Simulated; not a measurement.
MgF2 with Pb replacing Mg: what each run costs

MgF2 with Pb replacing Mg, neutral cell. Cell: 36 atoms, space group Pmmm, a = 6.541 Å, b = 6.541 Å, c = 9.156 Å, α = 90.00°, β = 90.00°, γ = 90.00°.

All runs are DFT with the program on 1 thread of Arm Neoverse V2 (aarch64; 8 cores open to the job, memory cap 3.0 GiB, no GPU), a shared host.

Problem. Rank the runs by wall time, shortest first.
A. single point, PBE, 420 eV, 3×3×2 k-points, smearing 0.01 eV
B. relaxation of the ions, PBE, 420 eV, 3×3×2 k-points, smearing 0.01 eV
C. single point at relaxed positions, r2SCAN, 500 eV, 3×3×2 k-points, smearing 0.01 eV

Solution. A (69 s, 0.92 GiB), C (1.9 min, 1.6 GiB), B (3.7 min, 0.98 GiB).
